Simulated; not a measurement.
# YSb (Fm-3m): settings compared

The runs below take YSb through single point, relaxation of cell and atoms, with PBE, HSE03.

Program: an electronic-structure code. These are calculated values, not measurements. Logs are shortened: lines on timing, memory, paths and dates and some standing lists are left out, and cuts for length are marked.

**1. The structure**

It takes space group Fm-3m (No. 225, cubic). Conventional cell: a = 6.190 Å, b = 6.190 Å, c = 6.190 Å, α = 90.00°, β = 90.00°, γ = 90.00°. Around Sb (site symmetry m-3m) lie 6 Y at 3.10 Å. Y (site symmetry m-3m) has 6 Sb at 3.10 Å as nearest neighbours.

**2. Single point, PBE**

Contents of input.yaml:

```yaml
crystal:
  lattice:
    - [0.0, 3.095, 3.095]
    - [3.095, 0.0, 3.095]
    - [3.095, 3.095, 0.0]
  atoms:
    - { symbol: Sb, position: [0.0, 0.0, 0.0] }
    - { symbol: "Y", position: [0.5, 0.5, 0.5] }
hamiltonian:
  xc: pbe
  pseudopotentials: { kind: paw }
kpoints:
  mp_grid: { grid: [8, 8, 8] }
scf:
  occupations: { method: gaussian, width: 0.03 }
output:
  forces: true
  stress: true
  eigenvalues: true
```

Potentials or basis: built-in PAW.

Command:

```
> dft run input.yaml --threads 2 --pin off --max-ram 5632MiB --backend cpu --events-out ev --progress --plain --runs-dir out
```

The program printed:

```text
Warning: RAYON_NUM_THREADS=2 ignored (pool sized by the plan → 2); use --threads N
Engine: dft, x86_64-unknown-linux-gnu
Pseudopotentials: kind: paw
Pseudopotential: Sb, paw, valence charge 15, recommended cutoff 420 eV (normal), Sb.paw
Pseudopotential: Y, paw, valence charge 11, recommended cutoff 420 eV (normal), Y.paw
Functional definition: PBE
  parameter kappa = 0.804
  parameter beta = 0.06672455060314922
  exchange = pbe_x(kappa = kappa, mu = beta*pi^2/3)
  correlation = pbe_c(beta = beta)
Crystal: 2 atoms, lattice volume = 59.294 Å³
Basis set: ecut = 420 eV, 1139 PW (Γ), exchange–correlation on 60×60×60 points (8 copies of the dense FFT grid, shifted against one another)
Bands: 17, of which v1, the nominal top of the filled ones, is band 13 counted from 1 (12 counted from 0)
Symmetry: 48 space group operations
Space group: Fm-3m (ITA 225), of the structure as read, at distance tolerance 3.9e-5 Å
k-points: 29 of 512
Non-local potential: Sb, projectors of the file, l = 0: 2, l = 1: 2, l = 2: 2, l = 3: 2
Non-local potential: Y, projectors of the file, l = 0: 3, l = 1: 2, l = 2: 2, l = 3: 1
PAW form: soft (Blöchl's): semilocal exchange-correlation on the pseudo side does not see the compensation charge
PAW one-centre angular grid: Sb, 590 points (default); XC on 64 Gauss nodes
PAW one-centre angular grid: Y, 590 points (default); XC on 64 Gauss nodes
Initial density: superposition of atomic densities (neutral atoms: chi_scale 0, normalization atom), corrected by the library's trained network
Initial wavefunctions: pseudopotential atomic-orbital guess
Functional: x = pbe(κ = 0.804, μ = 0.2195149727645171), c = pbe(β = 0.06672455060314922)
SCF iter   1: F=—  HF=-10335.519614 eV  |F-HF|=—  |Δ(HF+E_count)|=         —  Δρ=1.18e-3  dr2=9.95e-4  ethr=1.77e-3  ⟨swp⟩=6.0  Hψ=2514  notcnv=0
preconditioner: auto → Kerker (q_TF=auto, 2.378 Å⁻¹)  [metal: Δε(μ)=0.000 eV  Ē_g=6.417 eV  σ=0.030 eV  W_gap=0.00  n_scr=14 (ndim 8)  ℏωp=13.6 eV  f_vac=0.000  D(μ)=0.88/eV (n_scr^D=0)]
SCF iter   2: F=—  HF=-10335.518715 eV  |F-HF|=—  |Δ(HF+E_count)|=   8.99e-4  Δρ=5.83e-4  dr2=1.69e-4  ethr=3.83e-6  ⟨swp⟩=2.4  Hψ=1128  notcnv=0
SCF iter   3: F=—  HF=-10335.518752 eV  |F-HF|=—  |Δ(HF+E_count)|=   3.77e-5  Δρ=2.86e-4  dr2=4.37e-5  ethr=6.52e-7  ⟨swp⟩=3.0  Hψ=880  notcnv=0
SCF iter   4: F=—  HF=-10335.518775 eV  |F-HF|=—  |Δ(HF+E_count)|=   2.25e-5  Δρ=7.50e-5  dr2=2.87e-6  ethr=1.68e-7  ⟨swp⟩=2.0  Hψ=681  notcnv=0
SCF iter   5: F=—  HF=-10335.518775 eV  |F-HF|=—  |Δ(HF+E_count)|=   3.82e-7  Δρ=1.69e-5  dr2=2.57e-7  ethr=1.10e-8  ⟨swp⟩=2.0  Hψ=839  notcnv=0
SCF iter   6: F=-10335.518775 eV  HF=-10335.518775 eV  |F-HF|=2.28e-9  |Δ(HF+E_count)|=   3.84e-8  Δρ=4.61e-6  dr2=1.19e-8  ethr=3.85e-10  ⟨swp⟩=5.7  Hψ=1874  notcnv=0
SCF 1 converged in 6 iterations: F = -10335.518775 eV  dr2 = 1.19e-8
SCF converged after 6 iterations
Free energy (F): -10335.518775 eV
Harris-Foulkes:  -10335.518775 eV  (|F-HF|=2.28e-9)
Internal energy: -10335.518378 eV  (E = F + TS)
E sigma→0 (E₀):  -10335.518577 eV
Entropy (-TS):   -0.000397 eV (-0.198 meV/atom)
Fermi energy:    9.999309 eV
--- Per-component energies (eV) ---
  E_band       = -271.606347
  E_kinetic    = 513.267772
  E_local      = -2216.123894  (includes V_loc(G=0)·N_el)
  E_nonlocal   = 413.012454
  E_hartree    = 932.929742
  E_xc         = -312.740607
  E_vxc        = -296.736774  (∫ρ·V_xc dr)
  E_paw        = -7402.427855  (= ΣΔE_a)
  E_vpaw       = -550.889980  (= ΣTr[D̂ρ^β])
  E_aug_tail   = 0.000002  (compensation charges beyond the density's cutoff)
  E_ewald      = -2263.435992
  E_smearing   = -0.000397  (= −TS)
  E_closure    = 0.000000  (closes the sum)
  Σ components = -10335.518775   (vs F -10335.518775, Δ=0.00e0)
--- Forces (eV/Å), atoms counted from 1 ---
  atom   1  Sb    -0.00000000     0.00000000     0.00000000
  atom   2  Y      0.00000000    -0.00000000    -0.00000000
  max |Σ_I F_I| component: 3.02e-29 eV/Å
--- Stress (GPa, compression-positive) ---
        0.448018       0.000000      -0.000000
       -0.000000       0.448018      -0.000000
        0.000000      -0.000000       0.448018
  P = ⅓ Tr σ = 0.4480 GPa (4.480 kbar)
--- Band table (eV; the first three rows and the last of 29) ---
  k-point 0: bands = ["-32.8598", "-17.9551", "-17.9551", "-17.9227", "-17.9227", "-17.9227", "-12.8230", "-12.8230", "-12.8230", "0.1831", "10.7543", "10.7543", "10.7543", "11.1278", "11.1278", "11.1278", "11.7132"]
  k-point 1: bands = ["-32.8591", "-17.9562", "-17.9562", "-17.9227", "-17.9224", "-17.9224", "-12.8377", "-12.8218", "-12.8218", "0.3442", "9.3830", "9.8746", "9.8746", "11.3783", "11.3783", "11.6003", "12.7678"]
  k-point 2: bands = ["-32.8573", "-17.9587", "-17.9587", "-17.9225", "-17.9213", "-17.9213", "-12.8729", "-12.8188", "-12.8188", "0.7836", "7.7133", "8.9904", "8.9904", "11.8581", "11.8691", "11.8691", "14.3497"]
  k-point 28: bands = ["-32.8537", "-17.9585", "-17.9528", "-17.9210", "-17.9210", "-17.9172", "-12.8792", "-12.8792", "-12.8478", "1.5447", "7.6217", "7.6217", "7.7973", "12.3615", "12.3615", "12.7903", "13.5840"]
```

Wall time 0.9 s (2 threads of Intel Xeon Platinum 8488C (Sapphire Rapids), shared host); peak memory 0.4 GiB.

Results:

- Free energy: -10335.5188 eV
- Pressure: 0.4 GPa
- Band gap on the k mesh: none (metal or under the smearing width)

Spin-orbit coupling is left out, which matters for the levels of Sb.

**3. Relaxation of cell and atoms, HSE03**

Contents of input.yaml:

```yaml
crystal:
  lattice:
    - [0.0, 3.095, 3.095]
    - [3.095, 0.0, 3.095]
    - [3.095, 3.095, 0.0]
  atoms:
    - { symbol: Sb, position: [0.0, 0.0, 0.0] }
    - { symbol: "Y", position: [0.5, 0.5, 0.5] }
hamiltonian:
  xc: { exchange: pbe, correlation: pbe, exx: { coeff: 0.25, omega: 0.3 } }
  pseudopotentials: { kind: paw }
kpoints:
  mp_grid: { grid: [4, 4, 4] }
scf:
  occupations: { method: fermi_dirac, width: 0.05 }
output:
  forces: true
  stress: true
relax:
  f_tol: 0.01
  max_steps: 40
  cell: { stress_tol: 0.05 }
```

Potentials or basis: built-in PAW.

Command:

```
> dft run input.yaml --threads 2 --pin off --max-ram 5632MiB --backend cpu --events-out ev --progress --plain --runs-dir out
```

The program printed:

```text
Warning: RAYON_NUM_THREADS=2 ignored (pool sized by the plan → 2); use --threads N
[... 4 set-up lines as earlier in the session ...]
Functional definition: unnamed
  parameter a_1 = 0.25
  parameter omega_1 = 0.3/angstrom
  exchange = pbe_x + (-a_1)*pbe_x_sr(omega_1) + a_1*exact_x_sr(omega_1)
  correlation = pbe_c
Crystal: 2 atoms, lattice volume = 59.294 Å³
Basis set: ecut = 420 eV, 1139 PW (Γ), exchange–correlation on 60×60×60 points (8 copies of the dense FFT grid, shifted against one another)
Bands: 17, of which v1, the nominal top of the filled ones, is band 13 counted from 1 (12 counted from 0)
[... 2 set-up lines as earlier in the session ...]
k-points: 8 of 64
[... 3 set-up lines as earlier in the session ...]
PAW frozen core: Sb, regenerated for the run's functional, and the local potential with it (the file was generated under x = pbe(κ = 0.804, μ = 0.2195149727645171), c = pbe(β = 0.06672455060314922))
PAW frozen core: Y, regenerated for the run's functional, and the local potential with it (the file was generated under x = pbe(κ = 0.804, μ = 0.2195149727645171), c = pbe(β = 0.06672455060314922))
[... 1 set-up line as earlier in the session ...]
[... 85 lines left out ...]
  E_xc         = -254.478894
  E_vxc        = -239.945419  (∫ρ·V_xc dr)
  E_exx        = -63.295514  (= α·E_x^exact, valence–valence)
  E_paw        = -7404.861769  (= ΣΔE_a)
  E_vpaw       = -526.633536  (= ΣTr[D̂ρ^β])
  E_aug_tail   = 0.000002  (compensation charges beyond the density's cutoff)
  E_ewald      = -2263.435992
  E_core_change = -0.365593  (= ΣΔE_core)
  E_smearing   = -0.000098  (= −TS)
  E_closure    = 0.000000  (closes the sum)
  Σ components = -10342.504563   (vs F -10342.504563, Δ=1.82e-12)
--- Forces (eV/Å), atoms counted from 1 ---
  atom   1  Sb     0.00000000    -0.00000000     0.00000000
  atom   2  Y      0.00000000    -0.00000000     0.00000000
  max |Σ_I F_I| component: 1.33e-28 eV/Å
--- Stress (GPa, compression-positive) ---
        0.047809      -0.000000      -0.000000
        0.000000       0.047809       0.000000
       -0.000000      -0.000000       0.047809
  P = ⅓ Tr σ = 0.0478 GPa (0.478 kbar)
--- Band table (eV; the first three rows and the last of 8) ---
  k-point 0: bands = ["-36.0579", "-20.2378", "-20.2378", "-20.2068", "-20.2068", "-20.2068", "-14.6880", "-14.6880", "-14.6880", "-0.9479", "10.6133", "10.6133", "10.6133", "11.4086", "11.4086"]
  k-point 1: bands = ["-36.0548", "-20.2412", "-20.2412", "-20.2064", "-20.2051", "-20.2051", "-14.7496", "-14.6834", "-14.6834", "-0.2675", "7.3702", "8.7645", "8.7645", "12.1509", "12.2180"]
  k-point 2: bands = ["-36.0516", "-20.2447", "-20.2447", "-20.2059", "-20.2032", "-20.2032", "-14.8100", "-14.6789", "-14.6789", "0.7030", "5.2755", "7.9362", "7.9362", "13.4382", "13.4382"]
  k-point 7: bands = ["-36.0498", "-20.2406", "-20.2347", "-20.2047", "-20.2047", "-20.2002", "-14.7581", "-14.7581", "-14.7193", "0.6192", "7.1833", "7.1833", "7.4193", "12.7126", "12.7126"]
  guard bands above this table: 2 of the run's 17 bands. The solve was not asked for them (output.publish_guard_bands: true or output.eigenvalues: true publishes all)
--- Relaxed structure (1 steps of the walk, 1 accepted, 1 SCFs on fresh bases) ---
  F+E_penalty+E_count = -10342.50456297 eV   max|allowed force component| = 4.733e-29 eV/Å   (the final SCF, on the basis selected at the relaxed cell)
  cell:  # Å, volume = 59.2942 Å³
    - [0.0, 3.095, 3.095]
    - [3.095, 0.0, 3.095]
    - [3.095, 3.095, 0.0]
  atoms:
    - { symbol: Sb, position: [0.0, 0.0, 0.0] }
    - { symbol: Y, position: [0.49999999999999994, 0.49999999999999994, 0.49999999999999994] }
```

Wall time 16 s (2 threads of Intel Xeon Platinum 8488C (Sapphire Rapids), shared host); peak memory 0.89 GiB.

What came out:

| Item | Value |
| --- | --- |
| Free energy | -10342.5046 eV |
| Energy gained by relaxing | 0.0 meV/atom |
| Ionic steps | 2 |
| Pressure after relaxing | 0.0 GPa |
| Band gap on the k mesh | none (metal or under the smearing width) |

Final structure:
```
Sb Y
1.0
     0.00000    3.09500    3.09500
     3.09500    0.00000    3.09500
     3.09500    3.09500    0.00000
Sb Y
1 1
Direct
  0.00000 0.00000 0.00000
  0.50000 0.50000 0.50000
```

Caveat: the k mesh is coarse (spacing up to 0.44 Å⁻¹), so the values aren't converged, least of all with exact exchange; the plane-wave basis is chosen anew once the cell has moved, so the energies of steps on either side of that aren't comparable; the PAW data sets come from PBE, with cores solved anew for the run's functional, which leaves a small shift of forces and pressure. The run has no spin-orbit coupling, so splittings on Sb are missing.
